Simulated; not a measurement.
## Calculated quadrupolar parameters for Sr4Ti3O10

The cell is a Materials Project structure (computed, not necessarily an observed phase).

```
CELL_PARAMETERS angstrom
-1.95534 1.95534 14.09162
1.95534 -1.95534 14.09162
1.95534 1.95534 -14.09162
ATOMIC_POSITIONS crystal
Sr 0.56849 0.56849 0.00000
Sr 0.43151 0.43151 0.00000
Sr 0.29759 0.29759 0.00000
Sr 0.70241 0.70241 0.00000
Ti 0.00000 0.00000 0.00000
Ti 0.85991 0.85991 0.00000
Ti 0.14009 0.14009 0.00000
O 0.63890 0.13890 0.50000
O 0.79064 0.79064 0.00000
O 0.20936 0.20936 0.00000
O 0.00000 0.50000 0.50000
O 0.50000 0.00000 0.50000
O 0.06947 0.06947 0.00000
O 0.93053 0.93053 0.00000
O 0.13890 0.63890 0.50000
O 0.86110 0.36110 0.50000
O 0.36110 0.86110 0.50000
```

Atom numbers follow the list; atoms alike are taken as one site, whose name carries the number of the first.

The numbers come from a DFT calculation (LDA, plane waves and PAW (field gradients read without the response of the frozen cores, which leaves them typically 4 to 6 % off), scalar-relativistic, 420 eV cutoff, Γ-centred 8×8×8 k-points, Fermi–Dirac smearing 0.02 eV).

V_zz is the principal component of the electric field gradient with the largest magnitude, η = (V_xx − V_yy)/V_zz and C_Q = eQV_zz/h.

Sr-87: I = 9/2, Q = 305.0 mb; ⁴⁷Ti: I = 5/2, Q = 302.0 mb; ¹⁷O: I = 5/2, Q = -25.58 mb. Q values from Pyykkö, Mol. Phys. 116, 1328 (2018).

| site | atoms (order as listed) | first shell | V_zz (10²¹ V/m²) | η | C_Q (MHz) |
| --- | --- | --- | --- | --- | --- |
| Sr1 | 1, 2 | 12 O at 2.75–2.79 Å | 0.72 | 0.00 | 5.32 |
| Sr3 | 3, 4 | 9 O at 2.49–2.77 Å | -4.48 | 0.00 | -33.0 |
| Ti5 | 5 | 6 O at 1.96 Å | -0.25 | 0.00 | -1.84 |
| Ti6 | 6, 7 | 6 O at 1.95–1.99 Å | -0.54 | 0.00 | -3.92 |
| O8 | 8, 15, 16, 17 | 2 Ti at 1.96 Å, angle 178°; also 4 Sr at 2.65–2.79 Å | 1.09 | 0.70 | -0.671 |
| O9 | 9, 10 | 1 Ti at 1.95 Å; also 5 Sr at 2.49–2.77 Å | -0.96 | 0.00 | 0.591 |
| O11 | 11, 12 | 2 Ti at 1.96 Å, angle 180°; also 4 Sr at 2.75 Å | 1.05 | 0.38 | -0.647 |
| O13 | 13, 14 | 2 Ti at 1.96–1.99 Å, angle 180°; also 4 Sr at 2.77 Å | 1.08 | 0.00 | -0.670 |

An axis of threefold or higher order runs through Sr1, Sr3, Ti5, Ti6, O9 and O13, so V_zz lies along it and η is zero. At O8 and O11 V_zz points along the line of its two bonds (within 1°) in each case.

At this cell the LDA pressure is -8 GPa, so with LDA the cell would shrink if it were relaxed. Without spin–orbit coupling (the program notes it for Sr) the gradients can shift by some per cent, and by up to a factor of two, as the program warns.

The run took 82 s of wall time (82 s of CPU time) and 0.97 GiB at its peak, on 1 thread of Intel Xeon Platinum 8259CL CPU @ 2.50GHz (Skylake/Cascade Lake) (x86_64; 16 cores open to the job, memory cap 3.0 GiB, no GPU), a shared host with a load of 0.3 a core.
